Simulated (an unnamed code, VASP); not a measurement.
# Two plane-wave programs on GaAs

```
As Ga
1.0
     2.63891    0.00000    0.00000
     0.00000    5.19826    0.00000
     0.00000    0.00000    2.78396
As Ga
1 1
Direct
  0.00000 0.00000 0.00061
  0.00000 0.50000 0.64939
```

Change from the starting cell: volume scaled by 0.96.

Alike in both runs: task single point; functional PBE; k mesh 10 × 5 × 9; occupations fermi-dirac, width 0.05 eV; no spin polarisation.

|  | VASP | unnamed code |
| --- | --- | --- |
| version | VASP 6.6.1 | unnamed code |
| potentials or method | VASP PAW PBE potentials, release 64 (As, Ga_d) | unnamed-code PAW |
| plane-wave cutoff (eV) | 520 | 420 |
| valence electrons in the cell | 18 | 28 |

VASP gave:

```
gap on the k mesh at the Fermi level (eV)       : none
pressure (GPa)                                  : 2.9
largest component of the traceless stress (GPa) : 1.39
rms of the force components (eV/Å)              : 0.025
```

Problem. Estimate the unnamed code's values.

Solution. gap on the k mesh at the Fermi level (eV): none; pressure (GPa): 2.7; largest component of the traceless stress (GPa): 1.44; rms of the force components (eV/Å): 0.026.

Atom by atom the forces differ by 0.001 eV/Å (rms over components). A gap of «none» marks a metal or a gap that the smearing closes. The functional is the same, so the differences come from potentials, cutoffs and numerics. The two sets of potentials don't hold the same shells in valence.

Run times:

- unnamed code: 2.5 s of wall time on 2 threads of an Arm Neoverse V2, started by `dft run input.yaml --threads 2 --pin off --max-ram 5120MiB --backend cpu --events-out ev --progress --plain --runs-dir out`.

Each run was timed once on a shared host, so it is rough. A time includes anything else that the run computed. The unnamed code was a development build.
